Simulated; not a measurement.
**LaSe, one cell by several methods**

```yaml
crystal:
  lattice:
    - [0.00000, 3.05145, 3.05145]
    - [3.05145, 0.00000, 3.05145]
    - [3.05145, 3.05145, 0.00000]
  atoms:
    - { symbol: La, position: [0.00000, 0.00000, 0.00000] }
    - { symbol: Se, position: [0.50000, 0.50000, 0.50000] }
```

Atom numbers follow the list: La1, Se2.

The cell is the one relaxed in the Materials Project (mp-1161), not relaxed further here; entries there can be hypothetical.

No spin–orbit coupling, which matters for the heavy atoms here.

Levels of theory: DFT, r2SCAN, PAW with the program's default frozen-core files, scalar-relativistic; DFT, r2SCAN, all-electron PAW with datasets made for the crystal, scalar-relativistic; DFT, r2SCAN, all-electron LAPW, scalar-relativistic.

For PAW: a Γ-centred 12×12×12 k mesh, Fermi–Dirac smearing of 0.08 eV, cutoff 500 eV, no spin polarisation; the PAW files were made with PBE, and the program remakes their frozen cores for this functional. The crystal-made all-electron datasets (AE datasets) take a cutoff of 260 eV at this cell. LAPW targets a basis error of 0.5 meV/atom. The runs share mesh, smearing and spin set-up. Plane-wave (PAW) pressures include the program's estimate of the Pulay term.

Stress and pressure are positive in compression.

Levels count from the Fermi level.

```
                      quantity     PAW  AE datasets    LAPW
                pressure (GPa)    0.17         0.19    0.19
highest filled level at X (eV)  -1.781       -1.784  -1.784
  lowest empty level at X (eV)   1.574        1.595   1.595
highest filled level at L (eV)  -4.874       -4.876  -4.876
  lowest empty level at L (eV)   1.043        1.057   1.057
```

PAW's pressure differs from the LAPW value by -0.02 GPa.

Cost: 3 timed runs behind this (inputs of 2 atoms) needed 30 to 37 s of wall time each, on one thread (processor not recorded). The program was a development build.
